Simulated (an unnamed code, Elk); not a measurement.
## unnamed-code LAPW against Elk on SbAs

```yaml
crystal:
  lattice:
    - [2.01275, 1.16206, 3.61233]
    - [-2.01275, 1.16206, 3.61233]
    - [0.00000, -2.32412, 3.61233]
  atoms:
    - { symbol: Sb, position: [0.50000, 0.50000, 0.50000] }
    - { symbol: As, position: [0.00000, 0.00000, 0.00000] }
```

Atoms are numbered in the order listed.

The cell is COD entry 9001315, as deposited and not checked against the literature; nothing was relaxed.

Spin–orbit coupling is left out, though it moves levels of the heavy atoms by tenths of an eV or more.

All numbers are computed: DFT, PBE, all-electron LAPW, scalar-relativistic (unnamed code); DFT, PBE, all-electron APW+lo, Dirac cores, scalar-relativistic bands (Elk 11.2.3 with local patches).

For LAPW: a Γ-centred 11×11×11 k mesh, Fermi–Dirac smearing of 0.05 eV, basis error target 1 meV/atom, no spin polarisation. Elk uses a Γ-centred 10×10×10 k mesh, Fermi–Dirac smearing of 0.0272 eV, R·Kmax = 8 on the mean sphere radius, lmax = 10.

Levels are in eV from the Fermi level of each run, named by the unnamed code's filling and matched by band index.

Q: Give the gap or its absence and band levels at some symmetry points as each program finds them.

A: Gap: none: bands cross the Fermi level, a metal.
| quantity | unnamed code | Elk | difference |
| --- | --- | --- | --- |
| third level below zero at F (0.500, 0.000, 0.500) | -5.919 | -5.938 | -0.019 |
| highest filled level at F (0.500, 0.000, 0.500) | -3.286 | -3.305 | -0.019 |
| lowest empty level at F (0.500, 0.000, 0.500) | 2.548 | 2.530 | -0.018 |
| third empty level at F (0.500, 0.000, 0.500) | 5.590 | 5.587 | -0.003 |
| third level below zero at H2 (0.764, 0.236, 0.500) | -5.052 | -5.072 | -0.020 |
| highest filled level at H2 (0.764, 0.236, 0.500) | -0.060 | -0.077 | -0.017 |
| lowest empty level at H2 (0.764, 0.236, 0.500) | 0.324 | 0.304 | -0.020 |
| third empty level at H2 (0.764, 0.236, 0.500) | 5.723 | 5.724 | +0.001 |
| third level below zero at S2 (0.632, 0.000, 0.368) | -5.370 | -5.389 | -0.019 |
| highest filled level at S2 (0.632, 0.000, 0.368) | -2.768 | -2.787 | -0.019 |
| lowest empty level at S2 (0.632, 0.000, 0.368) | 3.066 | 3.049 | -0.017 |
| third empty level at S2 (0.632, 0.000, 0.368) | 5.306 | 5.298 | -0.008 |

Q: How closely do the listed levels (all under 8 eV) agree, and where least?

A: On average within 15 meV; the largest difference is 20 meV, for the third level below zero at H2 (0.764, 0.236, 0.500). Mesh, smearing or basis can differ between the runs, so the differences give a measure of numerical error and don't rank the programs.

Wall times with 2 atoms in the input: unnamed code, 32 s on one thread of Intel Xeon Platinum 8488C (Sapphire Rapids). Time covers all that its run computed. Some hosts were shared with other jobs. The unnamed code was a development build.
